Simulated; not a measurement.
Input and command of a calculation (plane waves; scalar-relativistic PAW potentials unless the input names others):

```yaml
crystal:
  lattice:
    - [2.6125082007, 1.5085363769, 4.6202189946]
    - [-2.6129806256, 1.5084917382, 4.6204728788]
    - [-0.0002755554, -3.0170520872, 4.6203521813]
  atoms:
    - { symbol: Zn, position: [0.2847096389, 0.2846806028, 0.284686253] }
    - { symbol: Zn, position: [0.7846942821, 0.7846646336, 0.7847120075] }
    - { symbol: Sn, position: [0.0024728377, 0.0024744591, 0.0024690901] }
    - { symbol: Sn, position: [0.50246859, 0.5024736782, 0.5024732249] }
    - { symbol: O, position: [0.8963867967, 0.2102799136, 0.6047929842] }
    - { symbol: O, position: [0.604802686, 0.8963704304, 0.2102439763] }
    - { symbol: O, position: [0.21025465, 0.6048112453, 0.8963673739] }
    - { symbol: O, position: [0.104785543, 0.7102771414, 0.3963839219] }
    - { symbol: O, position: [0.710244984, 0.396362683, 0.1048149012] }
    - { symbol: O, position: [0.3963779915, 0.1048032128, 0.7102542673] }
basis:
  ecutwfc: 420
kpoints:
  mp_grid: { grid: [6, 6, 6] }
hamiltonian:
  xc: lda
scf:
  occupations: { method: gaussian, width: 0.05 }
  algorithm: direct_min
output:
  forces: true
  eigenvalues: true
  stress: true
```

```bash
dft run input.yaml --threads 2 --pin off --max-ram 5120MiB --backend cpu --events-out ev --progress --plain --runs-dir out
```

Abridged log:
```
Basis set: ecut = 420 eV, 2133 PW (Γ)
Bands: 54, of which v1, the nominal top of the filled ones, is band 44 counted from 1 (43 counted from 0)
Symmetry: 1 space group operations
k-points: 112 of 216 (time reversal used)
SCF iter   1: F=—  HF=-21584.133487 eV  |F-HF|=—  |Δ(HF+E_count)|=         —  Δρ=1.98e-2  dr2=3.50e-1  ethr=1.77e-3  ⟨swp⟩=11.7  Hψ=28403  notcnv=2
SCF iter   2: F=—  HF=-21584.084435 eV  |F-HF|=—  |Δ(HF+E_count)|=   4.91e-2  Δρ=1.50e-2  dr2=1.55e-1  ethr=3.98e-4  ⟨swp⟩=5.2  Hψ=19547  notcnv=0  defer=36
SCF iter   3: F=—  HF=-21584.030466 eV  |F-HF|=—  |Δ(HF+E_count)|=   5.40e-2  Δρ=1.20e-3  dr2=1.34e-3  ethr=1.05e-6  ⟨swp⟩=4.2  Hψ=31243  notcnv=0  defer=22
SCF iter   4: F=—  HF=-21584.029700 eV  |F-HF|=—  |Δ(HF+E_count)|=   7.66e-4  Δρ=5.08e-5  dr2=1.97e-6  ethr=7.92e-7  ⟨swp⟩=2.7  Hψ=11161  notcnv=0  defer=1
SCF iter   5: F=—  HF=-21584.029706 eV  |F-HF|=—  |Δ(HF+E_count)|=   5.58e-6  Δρ=1.80e-5  dr2=2.56e-7  ethr=1.16e-9  ⟨swp⟩=5.0  Hψ=23607  notcnv=0  defer=1
SCF iter   6: F=—  HF=-21584.029706 eV  |F-HF|=—  |Δ(HF+E_count)|=   1.19e-7  Δρ=7.56e-6  dr2=4.97e-8  ethr=1.51e-10  ⟨swp⟩=4.0  Hψ=16701  notcnv=0  defer=1
SCF iter   7: F=-21584.029706 eV  HF=-21584.029706 eV  |F-HF|=6.93e-9  |Δ(HF+E_count)|=   1.61e-8  Δρ=1.91e-6  dr2=2.64e-9  ethr=2.94e-11  ⟨swp⟩=3.0  Hψ=14332  notcnv=0
the search or the solves at the SCF's close seem to have found levels that the self-consistency loop had missed (the run counts 1). By its estimate they hold under 1e-12 electrons; where the run keeps them, the occupations were computed again with them
SCF 1 converged in 7 iterations: F = -21584.029706 eV  dr2 = 2.64e-9
  Residual-converged pass: ⟨swp⟩=2.5  Hψ=11041  notcnv=0  max |occ|·‖R‖ = 6.6e-6 eV (tolerance 6.7e-6 eV) dr2=2.63e-9  dr2_onsite=5.28e-9  max |Δocc| = 5.8e-97
SCF converged after 7 iterations
Stability not checked: this state was not tested for a lower state beside it, because a direct minimisation reached the state, and no test of it is asked (direct_minimisation; see scf.lower_state_search)
Free energy (F): -21584.029706 eV
Harris-Foulkes:  -21584.029706 eV  (|F-HF|=6.93e-9)
Internal energy: -21584.029706 eV  (E = F + TS)
E sigma→0 (E₀):  -21584.029706 eV
Fermi energy:    10.109555 eV
--- Forces (eV/Å), atoms counted from 1 ---
  atom   1  Zn    -0.00012118     0.00007632     0.00043730
  atom   2  Zn    -0.00003507     0.00022065     0.00061995
  atom   3  Sn     0.00008327    -0.00002468    -0.00087200
  atom   4  Sn    -0.00002927    -0.00000633    -0.00061426
  atom   5  O     -0.00019840     0.00030140    -0.00008754
  atom   6  O     -0.00019276    -0.00046755     0.00013531
  atom   7  O      0.00050268    -0.00000134     0.00002212
  atom   8  O     -0.00038193    -0.00002975     0.00000290
  atom   9  O      0.00022579     0.00028389     0.00015241
  atom  10  O      0.00014459    -0.00034934     0.00024806
--- Stress (GPa, compression-positive) ---
        0.006274      -0.001308       0.007354
       -0.001308       0.000322       0.000739
        0.007354       0.000739       0.003227
  P = ⅓ Tr σ = 0.0033 GPa (0.033 kbar)
```

Apart from outputs, empty bands and the relaxation, which only the reference makes, the input differs from a reference run on usual settings in scf.algorithm: not typed → "direct_min". The reference, at the same geometry, ended its own course with pressure 0.00 GPa, largest force 0.001 eV/Å, gap on the mesh 1.45 eV. This run converged in 7 SCF iterations with an energy at zero smearing within 0.01 meV/atom of the reference's, pressure 0.00 GPa, largest force 0.001 eV/Å, gap on the mesh 1.45 eV.

It took 2.8 min on 2 threads of Arm Neoverse V1 (shared host), peak memory 1.6 GiB.